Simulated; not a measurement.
## In₂Se₃: competing structures

Method: DFT PBE, scalar-relativistic, plane waves, PAW. Settings: cutoff 420 eV, Γ-centred meshes no coarser than 0.19 Å⁻¹ for metals and 0.3 Å⁻¹ for insulators (2π included), Gaussian smearing.

Temperature and zero-point effects are left out. Larger cells and other orderings weren't all tried, so the list isn't exhaustive. Weakly bound directions are ill-defined at this level, which has no dispersion term (In2Se3 P-3m1). No run is spin-polarised.

| # | started from | space group | atoms | V (Å³/atom) | ΔE (meV/atom) | gap on mesh (eV) |
| --- | --- | --- | --- | --- | --- | --- |
| 1 | database cell | P6_1 (No. 169) | 30 | 31.1 | 0 | 1.07 |
| 2 | database cell | P-3m1 (No. 164) | 5 | 29.5 | 49 | 0.42 |

The lowest structure: Space group P6_1 (No. 169), hexagonal, a = 7.349 Å, c = 19.944 Å. In on Wyckoff site a (6 atoms of the primitive cell) has 4 Se at 2.60–2.67 Å; around In on Wyckoff site a (6 atoms of the primitive cell) lie 3 Se at 2.65–2.70 Å and 2 Se at 2.88–2.94 Å; Se on Wyckoff site a (6 atoms of the primitive cell) is coordinated by 3 In at 2.65–2.70 Å; Se on Wyckoff site a (6 atoms of the primitive cell) is coordinated by 2 In at 2.60–2.65 Å and 1 In at 2.94 Å; around Se on Wyckoff site a (6 atoms of the primitive cell) lie 2 In at 2.62–2.65 Å and 1 In at 2.88 Å. Its energy against the elements is -0.531 eV/atom. Energies over the elements count from the lowest elemental structures computed at the same level, with no empirical corrections.

Space group P6_1 (No. 169). a = 7.349 Å, b = 7.349 Å, c = 19.944 Å, α = 90.00°, β = 90.00°, γ = 120.00°
```csv
atom,site,symmetry,x,y,z
In,6a,1,0.3388,0.9893,0.0012
In,6a,1,0.9984,0.6970,0.4717
Se,6a,1,0.6806,0.0242,0.6349
Se,6a,1,0.6299,0.6699,0.4510
Se,6a,1,0.9344,0.2705,0.8291
```

The second: Space group P-3m1 (No. 164), trigonal, a = 4.011 Å, c = 10.586 Å. In has 3 Se at 2.68 Å and 3 Se at 2.99 Å; Se on Wyckoff site a (1 atom of the primitive cell) is coordinated by 6 In at 2.99 Å; around Se on Wyckoff site d (2 atoms of the primitive cell) lie 3 In at 2.68 Å.

Timing: 7 of the runs behind this took 9.8 s to 9.8 min of wall time each (median 93 s), on 1 to 4 threads of various AMD EPYC and Intel Xeon processors (where recorded). Launch command of the longest: `dft run input.yaml --threads 4 --pin off --max-ram 10240MiB --backend cpu --events-out ev --progress --plain --runs-dir out`. Some hosts were shared, so the times are rough. The program was a development build.
